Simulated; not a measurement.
Space group Pnnm (No. 58). a = 3.822 Å, b = 11.908 Å, c = 3.819 Å, α = 90.00°, β = 90.00°, γ = 90.00°
```tsv
atom	site	symmetry	x	y	z
Bi	4g	..m	0.4772	0.8577	0.5000
S	2a	..2/m	0.0000	0.0000	0.0000
O	4g	..m	0.4834	0.7499	0.0000
```

Equation of state of this Bi₂SO₂ structure (not necessarily the ground state), with shape and atoms relaxed at each volume where symmetry leaves them free. Computed with DFT PBEsol, scalar-relativistic, plane waves, PAW.

Plane waves to 420 eV, a k mesh through Γ of 8×4×8 on the computed 10-atom cell and Gaussian smearing (0.02 eV); no spin polarisation.

```
V (Å³/atom) E − E(largest V) (meV/atom) P (GPa) gap on mesh (eV)
     16.336                        10.03     6.59              0.74
     16.857                        -5.33     2.97              0.76
     17.379                        -9.89     0.01              0.77
     17.900                        -7.13    -1.65              0.78
     18.422                         0.00    -2.77              0.81
```

Question: Fit a third-order Birch–Murnaghan equation to E(V).

Answer: V0 = 17.41 Å³/atom, B0 = 72 GPa, B0' = 13.9. B0' is unusual or poorly fixed by this range.

Spin-orbit coupling is left out, which matters for the bands of heavy elements.

The gaps are read on the mesh, which can miss the band edges, so they can be too wide.

Wall-clock times with 10 atoms in the input, where recorded: PBEsol fixed-volume relaxation (4 runs), 45 to 92 s each on 2 threads of AMD EPYC 9R45 (Zen 5); PBEsol cell relaxation, 8.5 min on 2 threads of Arm Neoverse V1. Each time covers all that its run computed. The hosts were shared with other jobs. The program was a development build.
